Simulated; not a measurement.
Crystal: CuO.

```
Cu O
1.0
     0.00000   -2.11656   -2.11656
    -2.11656    0.00000   -2.11656
     2.11656    2.11656   -4.23312
Cu O
2 2
Direct
  0.50389 0.47699 0.48801
  0.00389 0.97699 0.98801
  0.74611 0.77301 0.76199
  0.24611 0.27301 0.26199
```

The cell comes from a database or a generator and needn't be the stable form of this composition.

The cell isn't the ideal one: all O atoms moved 0.2 Å in one direction.

Base run:

| Quantity | Value |
| --- | --- |
| Program | unnamed code |
| Functional | PBE |
| Potentials or basis | built-in PAW |
| Cutoff | 420 eV (not typed: the program's choice for these potentials) |
| k mesh | 10 × 10 × 6 |
| Occupations | fermi-dirac, width 0.05 eV |
| Spin | no spin polarisation |

Its results: band gap on the k mesh none (metal or under the smearing width); pressure 5.6 GPa; largest force 1.199 eV/Å.

Task: The run is repeated on the same cell with these changes: hubbard terms from none to Cu d U = 6 eV; hubbard projectors from none to ortho-atomic (the default). What comes out?

Result: Band gap on the k mesh none (metal or under the smearing width); pressure 8.9 GPa; largest force 1.366 eV/Å.

Caveats: the run has no spin polarisation; forces of over 1 eV/Å show positions far from the minimum, so gaps and moduli don't describe the material at rest; semilocal functionals often make such compounds metallic where correlation or magnetic order opens a gap, which also shifts bond lengths (some runs); U without spin polarisation on a metal has little footing (some runs).

Of two timed runs behind this (inputs of 4 atoms), the shorter took 69 s of wall time and the longer 79 s, on 2 threads of Arm Neoverse V2. Launch command: `dft run input.yaml --threads 2 --pin off --max-ram 5632MiB --backend cpu --events-out ev --progress --plain --runs-dir out`. The hosts were shared, so the times are rough. The program was a development build.
